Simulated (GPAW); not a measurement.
A run of GPAW 26.7.0:

File run.py:

```python
from ase import Atoms
from ase.dft.bandgap import bandgap
from ase.io import write
from ase.units import GPa
from gpaw import GPAW, PW

atoms = Atoms(['Se', 'Mn'],
              cell=[[0.0, 2.7342916492, 2.7342916492],
                    [2.7342916492, 0.0, 2.7342916492],
                    [2.7342916492, 2.7342916492, 0.0]],
              scaled_positions=[[0.5, 0.5, 0.5],
                                [0.0, 0.0, 0.0]],
              pbc=True)
atoms.set_initial_magnetic_moments([0.0, 4.0])

calc = GPAW(mode=PW(600),
            xc='LDA',
            kpts={'size': (8, 8, 8), 'gamma': True},
            occupations={'name': 'fermi-dirac', 'width': 0.05},
            nbands=21,
            convergence={'density': 1e-05, 'energy': 1e-05},
            maxiter=150,
            txt='gpaw.txt')
atoms.calc = calc
energy = atoms.get_potential_energy()
forces = atoms.get_forces()
stress = atoms.get_stress()
calc.write('gs.gpw')
write('result.traj', atoms)
print(f'Energy: {energy:.6f} eV')
print('Forces (eV/A):')
print(forces.round(4))
print('Stress (GPa):', (stress / GPa).round(3))
print('Moments:', calc.get_magnetic_moments().round(3))
print('Fermi level:', round(calc.get_fermi_level(), 4), 'eV')
print(f'Gap: {bandgap(calc)[0]:.4f} eV, direct: {bandgap(calc, direct=True)[0]:.4f} eV')

path = atoms.cell.bandpath('GXWKGLUWLK,UX', npoints=60, eps=1e-4)
bs_calc = calc.fixed_density(kpts=path, symmetry='off', nbands=33,
                             convergence={'bands': 'CBM+6.0', 'eigenstates': 1e-6}, txt='bands.txt')
bs = bs_calc.band_structure()
bs.write('bs.json')
print(f'Gap on the path: {bandgap(bs_calc)[0]:.4f} eV')
```

Potentials or basis: the program's PAW data sets (release 1.2.1) made for this functional, pw.

Launch:

```sh
$ OMP_NUM_THREADS=1 python run.py
```

Hardware: 1 thread of Arm Neoverse V2, on a shared host.

How long does it take, and how much memory?

Run time: 79 s on 1 thread of Arm Neoverse V2, with other jobs on the host, peak memory 0.32 GiB. Counts: scf iterations 15, plane waves 1384, bands 21, k points 29.
